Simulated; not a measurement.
Input and command of a calculation (plane waves; scalar-relativistic PAW potentials unless the input names others):

```yaml
crystal:
  lattice:
    - [2.3567053074, 1.3606444436, 6.5637892628]
    - [-2.3567053074, 1.3606444436, 6.5637892628]
    - [0.0, -2.7212888872, 6.5637892628]
  atoms:
    - { symbol: Li, position: [0.5, 0.5, 0.5] }
    - { symbol: Li, position: [0.2134255259, 0.2134255259, 0.2134255259] }
    - { symbol: Li, position: [0.7865744741, 0.7865744741, 0.7865744741] }
    - { symbol: Li, position: [0.3543670364, 0.3543670364, 0.3543670364] }
    - { symbol: Li, position: [0.6456329636, 0.6456329636, 0.6456329636] }
    - { symbol: Sn, position: [0.0731159816, 0.0731159816, 0.0731159816] }
    - { symbol: Sn, position: [0.9268840184, 0.9268840184, 0.9268840184] }
basis:
  ecutwfc: 30
kpoints:
  mp_grid: { grid: [12, 12, 12] }
hamiltonian:
  xc: r2scan
scf:
  occupations: { method: gaussian, width: 0.1 }
  max_iter: 60
output:
  forces: true
  eigenvalues: true
  stress: true
```

```bash
dft run input.yaml --threads 1 --pin off --max-ram 2560MiB --backend cpu --events-out ev --progress --plain --runs-dir out
```

Abridged log:
```
Basis set: ecut = 30 eV, 41 PW (Γ), exchange–correlation on 60×60×60 points (64 copies of the dense FFT grid, shifted against one another)
Bands: 29, of which v1, the nominal top of the filled ones, is band 22 counted from 1 (21 counted from 0)
Symmetry: 12 space group operations
k-points: 189 of 1728
SCF iter   1: F=—  HF=-12307.328550 eV  |F-HF|=—  |Δ(HF+E_count)|=         —  Δρ=9.00e-1  dr2=1.40e3  dr2_τ=7.33e0  ethr=1.77e-3  ⟨swp⟩=1.0  Hψ=8859  notcnv=0
SCF iter   2: F=—  HF=-11590.914608 eV  |F-HF|=—  |Δ(HF+E_count)|=    7.16e2  Δρ=8.70e-2  dr2=1.23e1  dr2_τ=3.22e-1  ethr=1.77e-3  ⟨swp⟩=7.2  Hψ=38020  notcnv=0  defer=319
SCF iter   3: F=—  HF=-11583.592471 eV  |F-HF|=—  |Δ(HF+E_count)|=    7.32e0  Δρ=1.76e-2  dr2=1.10e0  dr2_τ=8.31e-4  ethr=1.77e-3  ⟨swp⟩=3.2  Hψ=11415  notcnv=0  defer=314
SCF iter   4: F=—  HF=-11583.007461 eV  |F-HF|=—  |Δ(HF+E_count)|=   5.85e-1  Δρ=4.78e-3  dr2=8.22e-2  dr2_τ=1.15e-4  ethr=1.77e-3  ⟨swp⟩=2.0  Hψ=7813  notcnv=0  defer=310
SCF iter   5: F=—  HF=-11582.950887 eV  |F-HF|=—  |Δ(HF+E_count)|=   5.66e-2  Δρ=7.72e-4  dr2=3.17e-3  dr2_τ=1.65e-5  ethr=1.91e-4  ⟨swp⟩=2.1  Hψ=7694  notcnv=0  defer=311
SCF iter   6: F=—  HF=-11582.949858 eV  |F-HF|=—  |Δ(HF+E_count)|=   1.03e-3  Δρ=8.61e-5  dr2=2.77e-5  dr2_τ=3.20e-7  ethr=7.36e-6  ⟨swp⟩=2.1  Hψ=6760  notcnv=0  defer=311
SCF iter   7: F=—  HF=-11582.949851 eV  |F-HF|=—  |Δ(HF+E_count)|=   6.96e-6  Δρ=9.93e-6  dr2=3.86e-7  dr2_τ=5.65e-10  ethr=6.45e-8  ⟨swp⟩=2.1  Hψ=6799  notcnv=0  defer=311
SCF iter   8: F=-11582.949851 eV  HF=-11582.949851 eV  |F-HF|=4.70e-9  |Δ(HF+E_count)|=   1.25e-7  Δρ=1.33e-6  dr2=6.50e-9  dr2_τ=3.02e-11  ethr=2.33e-10  ⟨swp⟩=10.0  Hψ=22765  notcnv=0
SCF 1 converged in 8 iterations: F = -11582.949851 eV  dr2 = 6.50e-9
SCF converged after 8 iterations
Free energy (F): -11582.949851 eV
Harris-Foulkes:  -11582.949851 eV  (|F-HF|=4.70e-9)
Internal energy: -11582.934644 eV  (E = F + TS)
E sigma→0 (E₀):  -11582.942248 eV
Entropy (-TS):   -0.015207 eV (-2.172 meV/atom)
Fermi energy:    12.484465 eV
--- Forces (eV/Å), atoms counted from 1 ---
  atom   1  Li     0.00000000     0.00000000     0.00000000
  atom   2  Li     0.00000000     0.00000000     0.25753304
  atom   3  Li     0.00000000     0.00000000    -0.25753304
  atom   4  Li     0.00000000     0.00000000    -0.26666865
  atom   5  Li     0.00000000     0.00000000     0.26666865
  atom   6  Sn     0.00000000     0.00000000    11.13370535
  atom   7  Sn     0.00000000     0.00000000   -11.13370535
--- Stress (GPa, compression-positive) ---
     -806.522916       0.000000       0.000000
        0.000000    -806.522916       0.000000
        0.000000       0.000000    -718.139750
  P = ⅓ Tr σ = -777.0619 GPa (-7770.619 kbar)
```

**Question.** Find the fault.

**Answer.** The fault is a cutoff far too low (basis.ecutwfc: 500 → 30, the first being the value of the sound run). Setting it back cures it. The log, from which this was withheld above, says: «Warning: basis.ecutwfc = 30 eV is below the records' recommended 500 eV, and the density's cutoff is lower with it unless basis.ecutrho_ratio is high enough to keep the records' density cutoff: compare with a run at a higher cutoff» The run converged all the same, with an energy at zero smearing 217.6 eV/atom above the reference's, pressure -777.06 GPa, largest force 11.134 eV/Å, no gap on the mesh, so convergence alone doesn't show that an input is right. A reference run on usual settings, whose relaxation ended at this geometry, converged, and the end of its own relaxation has pressure 0.00 GPa, largest force 0.001 eV/Å, no gap on the mesh.

It took 5.3 s on 1 thread of Intel(R) Xeon(R) 6975P-C (Granite Rapids) (shared host), peak memory 0.35 GiB.